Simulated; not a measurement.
# A two-dimensional sheet of Te₂Pt: a line through an energy map, part 2 of 2

Aim: follow the energy of a two-dimensional sheet of Te₂Pt (3 atoms in the cell) along one coordinate, lattice constant a of the sheet (both vectors scaled alike), with the other held at thickness: height of Te3 above Te1, all heights scaled alike = 2.719 Å.

DFT PBE+D3(BJ), scalar-relativistic, plane waves, PAW. The steps go on from the part before.

## (7) The run at (4.080 Å, 2.719 Å)

The COD entry's cell or inner coordinates are ideal or old and differ from later refinements, so a difference from it is no clean test against experiment.

The input, input.yaml:

```yaml
crystal:
  lattice:
    - [4.08, 0.0, 0.0]
    - [-2.04, 3.5333836474, 0.0]
    - [0.0, 0.0, 31.4383923286]
  atoms:
    - { symbol: Te, position: [0.6666666667, 0.3333333333, 0.4567566946] }
    - { symbol: Pt, position: [0.0, 0.0, 0.5] }
    - { symbol: Te, position: [0.3333333333, 0.6666666667, 0.5432433054] }
  periodic: [true, true, false]
basis:
  ecutwfc: 420
kpoints:
  mp_grid: { grid: [9, 9, 1] }
hamiltonian:
  xc: pbe
  dispersion: d3bj
scf:
  occupations: { method: gaussian, width: 0.02 }
output:
  forces: true
  stress: true
  eigenvalues: true
```

Launch:

```
$ dft run input.yaml --threads 1 --pin off --max-ram 3072MiB --backend cpu --events-out ev --progress --plain --runs-dir out
```

The log of the run:

```text
Warning: RAYON_NUM_THREADS=1 ignored (pool sized by the plan → 1); use --threads N
Engine: dft, aarch64-unknown-linux-gnu
Pseudopotentials: kind: paw
Pseudopotential: Te, paw, valence charge 16, recommended cutoff 420 eV (normal), Te.paw
Pseudopotential: Pt, paw, valence charge 18, recommended cutoff 420 eV (normal), Pt.paw
Functional definition: PBE
  parameter kappa = 0.804
  parameter beta = 0.06672455060314922
  exchange = pbe_x(kappa = kappa, mu = beta*pi^2/3)
  correlation = pbe_c(beta = beta)
Crystal: 3 atoms, lattice volume = 453.222 Å³
Basis set: ecut = 420 eV, 8817 PW (Γ), exchange–correlation on 60×60×432 points (8 copies of the dense FFT grid, shifted against one another)
Bands: 30, of which v1, the nominal top of the filled ones, is band 25 counted from 1 (24 counted from 0)
Symmetry: 12 space group operations
Space group: P-3m1 (ITA 164), of the structure as read, at distance tolerance 7.7e-5 Å
k-points: 12 of 81
Non-local potential: Te, projectors of the file, l = 0: 2, l = 1: 2, l = 2: 2, l = 3: 2
Non-local potential: Pt, projectors of the file, l = 0: 3, l = 1: 2, l = 2: 2, l = 3: 1
PAW form: soft (Blöchl's): semilocal exchange-correlation on the pseudo side does not see the compensation charge
PAW one-centre angular grid: Te, 590 points (default); XC on 64 Gauss nodes
PAW one-centre angular grid: Pt, 590 points (default); XC on 64 Gauss nodes
Initial density: superposition of atomic densities (neutral atoms: chi_scale 0, normalization atom), corrected by the library's trained network
Initial wavefunctions: pseudopotential atomic-orbital guess
Functional: x = pbe(κ = 0.804, μ = 0.2195149727645171), c = pbe(β = 0.06672455060314922)
SCF iter   1: F=—  HF=-26484.993876 eV  |F-HF|=—  |Δ(HF+E_count)|=         —  Δρ=1.25e-3  dr2=6.86e-3  ethr=1.77e-3  ⟨swp⟩=16.8  Hψ=2656  notcnv=0
preconditioner: auto → Resta (q_TF=auto, 1.889 Å⁻¹)  ε∞=2.0  [insulator: Δε(μ)=0.835 eV  Ē_g=8.186 eV  σ=0.020 eV  W_gap=1.00  n_scr=60 (ndim 8)  ℏωp=8.2 eV  f_vac=0.784  D(μ)=0.00/eV (n_scr^D=0)  ε∞_Penn≈2.0  vacuum switching on, ρ_ref=4.9e-3 e/Å³]
SCF iter   2: F=—  HF=-26484.992144 eV  |F-HF|=—  |Δ(HF+E_count)|=   1.73e-3  Δρ=7.53e-4  dr2=5.57e-3  ethr=1.37e-5  ⟨swp⟩=4.3  Hψ=1037  notcnv=0  defer=12
SCF iter   3: F=—  HF=-26484.991534 eV  |F-HF|=—  |Δ(HF+E_count)|=   6.10e-4  Δρ=3.81e-4  dr2=4.40e-4  ethr=1.11e-5  ⟨swp⟩=2.9  Hψ=540  notcnv=0  defer=12
SCF iter   4: F=—  HF=-26484.991834 eV  |F-HF|=—  |Δ(HF+E_count)|=   2.99e-4  Δρ=1.00e-4  dr2=2.56e-5  ethr=8.81e-7  ⟨swp⟩=3.4  Hψ=670  notcnv=0  defer=12
SCF iter   5: F=—  HF=-26484.992002 eV  |F-HF|=—  |Δ(HF+E_count)|=   1.68e-4  Δρ=2.52e-5  dr2=2.69e-6  ethr=5.11e-8  ⟨swp⟩=3.2  Hψ=733  notcnv=0  defer=12
SCF iter   6: F=—  HF=-26484.992004 eV  |F-HF|=—  |Δ(HF+E_count)|=   2.66e-6  Δρ=4.85e-6  dr2=1.35e-7  ethr=5.38e-9  ⟨swp⟩=3.4  Hψ=714  notcnv=0  defer=12
SCF iter   7: F=-26484.992005 eV  HF=-26484.992005 eV  |F-HF|=3.53e-8  |Δ(HF+E_count)|=   1.92e-7  Δρ=1.38e-6  dr2=1.03e-8  ethr=2.00e-10  ⟨swp⟩=18.6  Hψ=2026  notcnv=0
SCF 1 converged in 7 iterations: F = -26484.992005 eV  dr2 = 1.03e-8
SCF converged after 7 iterations
Free energy (F): -26484.992005 eV
Harris-Foulkes:  -26484.992005 eV  (|F-HF|=3.53e-8)
Internal energy: -26484.992005 eV  (E = F + TS)
E sigma→0 (E₀):  -26484.992005 eV
Fermi energy:    -4.490019 eV
--- Per-component energies (eV) ---
  E_band       = -1593.526564
  E_kinetic    = 997.578759
  E_local      = -106277.862494  (includes V_loc(G=0)·N_el)
  E_nonlocal   = -421.786633
  E_hartree    = 52834.082859
  E_xc         = -509.763465
  E_vxc        = -510.238283  (∫ρ·V_xc dr)
  E_paw        = -18779.102488  (= ΣΔE_a)
  E_vpaw       = -1049.377284  (= ΣTr[D̂ρ^β])
  E_aug_tail   = -0.000149  (compensation charges beyond the density's cutoff)
  E_ewald      = 45672.850162
  E_disp       = -0.988556  (pairwise vdW)
  E_smearing   = -0.000000  (= −TS)
  E_closure    = -0.000000  (closes the sum)
  Σ components = -26484.992005   (vs F -26484.992005, Δ=0.00e0)
--- Forces (eV/Å), atoms counted from 1 ---
  atom   1  Te     0.00000000    -0.00000000     0.05657215
  atom   2  Pt    -0.00000000     0.00000000     0.00000000
  atom   3  Te     0.00000000     0.00000000    -0.05657215
  max |Σ_I F_I| component: 1.05e-30 eV/Å
--- 2D stress c σ (N/m, compression-positive) ---
       -2.246123       0.000000       0.000000
        0.000000      -2.246123       0.000000
        0.000000       0.000000       0.000000
  P = ½ c Tr σ = -2.2461 N/m
--- Band table (eV; the first three rows and the last of 12) ---
  k-point 0: bands = ["-103.4988", "-57.7455", "-57.7455", "-57.6368", "-41.6751", "-41.6751", "-41.6736", "-41.6736", "-41.6448", "-41.6448", "-41.6348", "-41.6348", "-41.6273", "-41.6266", "-17.5012", "-15.4983", "-9.7965", "-9.7965", "-9.6677", "-8.0090", "-8.0090", "-6.5862", "-5.3490", "-4.9006", "-4.9006", "-2.5712", "-2.5712", "-1.0354 (-1.0355°)", "-0.7706", "-0.1934"]
  k-point 1: bands = ["-103.4988", "-57.7458", "-57.7456", "-57.6368", "-41.6749", "-41.6747", "-41.6739", "-41.6734", "-41.6447", "-41.6444", "-41.6355", "-41.6349", "-41.6271", "-41.6264", "-17.3763", "-15.5033", "-9.8134", "-9.7312", "-9.5658", "-8.1239", "-8.0689", "-6.8553", "-5.2863", "-5.1297", "-5.0231", "-3.3255", "-2.7258", "-0.6645 (-0.6648°)", "-0.4099", "0.0341"]
  k-point 2: bands = ["-103.4987", "-57.7466", "-57.7458", "-57.6367", "-41.6747", "-41.6742", "-41.6738", "-41.6728", "-41.6444", "-41.6437", "-41.6371", "-41.6351", "-41.6265", "-41.6257", "-17.0236", "-15.5251", "-9.8188", "-9.5677", "-9.3322", "-8.5720", "-8.1651", "-7.3578", "-5.8790", "-5.4681", "-4.9868", "-4.0789", "-2.8672", "-0.7519 (-0.7519°)", "-0.0604", "0.0463"]
  k-point 11: bands = ["-103.4987", "-57.7474", "-57.7474", "-57.6366", "-41.6743", "-41.6730", "-41.6730", "-41.6709", "-41.6467", "-41.6406", "-41.6406", "-41.6345", "-41.6246", "-41.6246", "-15.7230", "-15.7230", "-10.3070", "-9.5980", "-9.5980", "-8.3739", "-8.3739", "-7.7941", "-7.1087", "-6.4450", "-6.4450", "-3.6874", "-3.6874", "-0.3279", "1.8104", "1.8104"]
  ° read free of the cell's end (the report's vacuum.weakly_bound_levels)
```

Wall time 9.5 s (1 thread of Arm Neoverse V2, shared host); peak memory 0.61 GiB.

Read from this run: gap on the mesh 0.82 eV; ionisation potential 4.90 eV; electron affinity 4.08 eV.

## (8) Point (4.133 Å, 2.719 Å)

input.yaml: that of step 7 with these lines changed.

```diff
@@ -2,4 +2,4 @@
   lattice:
-    - [4.08, 0.0, 0.0]
-    - [-2.04, 3.5333836474, 0.0]
+    - [4.133, 0.0, 0.0]
+    - [-2.0665, 3.5792829938, 0.0]
     - [0.0, 0.0, 31.4383923286]
```

Launch:

```
$ dft run input.yaml --threads 1 --pin off --max-ram 3072MiB --backend cpu --events-out ev --progress --plain --runs-dir out
```

The log of the run:

```text
[... 32 lines left out ...]
SCF 1 converged in 7 iterations: F = -26484.921642 eV  dr2 = 5.81e-9
SCF converged after 7 iterations
Free energy (F): -26484.921642 eV
Harris-Foulkes:  -26484.921642 eV  (|F-HF|=8.37e-9)
Internal energy: -26484.921642 eV  (E = F + TS)
E sigma→0 (E₀):  -26484.921642 eV
Fermi energy:    -4.526009 eV
--- Per-component energies (eV) ---
  E_band       = -1591.276130
  E_kinetic    = 995.952471
  E_local      = -103753.000664  (includes V_loc(G=0)·N_el)
  E_nonlocal   = -421.781437
  E_hartree    = 51572.984715
  E_xc         = -509.007430
  E_vxc        = -509.208891  (∫ρ·V_xc dr)
  E_paw        = -18778.986519  (= ΣΔE_a)
  E_vpaw       = -1049.213407  (= ΣTr[D̂ρ^β])
  E_aug_tail   = -0.000190  (compensation charges beyond the density's cutoff)
  E_ewald      = 44409.879341
  E_disp       = -0.961930  (pairwise vdW)
  E_smearing   = -0.000000  (= −TS)
  E_closure    = -0.000000  (closes the sum)
  Σ components = -26484.921642   (vs F -26484.921642, Δ=0.00e0)
--- Forces (eV/Å), atoms counted from 1 ---
  atom   1  Te     0.00000000     0.00000000     0.30682686
  atom   2  Pt    -0.00000000     0.00000000     0.00000000
  atom   3  Te    -0.00000000    -0.00000000    -0.30682686
  max |Σ_I F_I| component: 4.34e-19 eV/Å
--- 2D stress c σ (N/m, compression-positive) ---
       -3.693807       0.000000       0.000000
        0.000000      -3.693807       0.000000
        0.000000       0.000000       0.000000
  P = ½ c Tr σ = -3.6938 N/m
--- Band table (eV; the first three rows and the last of 12) ---
  k-point 0: bands = ["-103.4338", "-57.6791", "-57.6791", "-57.5571", "-41.6773", "-41.6773", "-41.6761", "-41.6761", "-41.6477", "-41.6477", "-41.6387", "-41.6387", "-41.6314", "-41.6306", "-17.3395", "-15.4250", "-9.6669", "-9.6669", "-9.5148", "-7.9033", "-7.9033", "-6.5503", "-5.3299", "-4.9700", "-4.9700", "-2.7152", "-2.7152", "-1.1353 (-1.1354°)", "-0.7774", "-0.2215"]
  k-point 1: bands = ["-103.4338", "-57.6794", "-57.6792", "-57.5571", "-41.6771", "-41.6770", "-41.6763", "-41.6759", "-41.6476", "-41.6473", "-41.6393", "-41.6387", "-41.6312", "-41.6304", "-17.2215", "-15.4315", "-9.6786", "-9.6037", "-9.4202", "-8.0155", "-7.9621", "-6.8248", "-5.3202", "-5.1251", "-5.0894", "-3.4160", "-2.8523", "-0.7403 (-0.7405°)", "-0.4138", "-0.0561"]
  k-point 2: bands = ["-103.4337", "-57.6800", "-57.6794", "-57.5570", "-41.6770", "-41.6765", "-41.6762", "-41.6754", "-41.6473", "-41.6467", "-41.6407", "-41.6389", "-41.6307", "-41.6299", "-16.8892", "-15.4567", "-9.6756", "-9.4438", "-9.2168", "-8.4478", "-8.0589", "-7.3095", "-5.8831", "-5.5181", "-4.9738", "-4.1420", "-2.9756", "-0.8408 (-0.8408°)", "-0.0958", "0.0322"]
  k-point 11: bands = ["-103.4337", "-57.6807", "-57.6807", "-57.5569", "-41.6768", "-41.6755", "-41.6755", "-41.6736", "-41.6494", "-41.6439", "-41.6439", "-41.6383", "-41.6291", "-41.6291", "-15.6679", "-15.6679", "-10.1863", "-9.4420", "-9.4420", "-8.2902", "-8.2902", "-7.6968", "-7.0172", "-6.4302", "-6.4302", "-3.7297", "-3.7297", "-0.4089", "1.7628", "1.7628"]
  ° read free of the cell's end (the report's vacuum.weakly_bound_levels)
```

It took 9 s on 1 thread of Arm Neoverse V2, shared host; peak memory 0.61 GiB.

Read from this run: gap on the mesh 0.77 eV; ionisation potential 4.91 eV; electron affinity 4.14 eV.

## (9) What came out

What follows sums up all 2 parts.

| lattice constant a of the sheet (both vectors scaled alike) (Å) | step | energy (meV/atom) | slope (meV/atom per Å) | band gap on the k-mesh (eV) |
| --- | --- | --- | --- | --- |
| 3.815 | 3 | 114 | −1257 | 0.54 |
| 3.868 | 4 | 58 | −864 | 0.65 |
| 3.921 | – | 22 | −513 | 0.75 |
| 3.974 | 5 | 3.0 | −198 | 0.80 |
| 4.027 | 6 | 0 | 82 | 0.81 |
| 4.080 | 7 | 11 | 330 | 0.82 |
| 4.133 | 8 | 34 | 550 | 0.77 |

Energies count from the lowest point of the line. Rows without a step come from runs not printed here or follow by symmetry. Slopes come from the forces (and the stress, where the cell changes), not from differences of energies.

The lowest point of the line is at 4.027 Å. A fit to energies and slopes at the lowest point and its two neighbours puts the minimum at 4.0108 Å, with a curvature of about 5200 meV/atom per Å². The highest point computed, at 3.815 Å, lies 114 meV/atom above the lowest. This is one cut through a surface in two coordinates; the map's lowest point lies off it. Spin-orbit coupling is left out, which matters for the bands of Pt, Te.

The gaps are Kohn-Sham values of a semilocal functional, not quasiparticle or optical gaps. Such gaps usually fall short of the measured ones; spin-orbit coupling, left out here, narrows gaps with Te, so the two errors partly cancel.
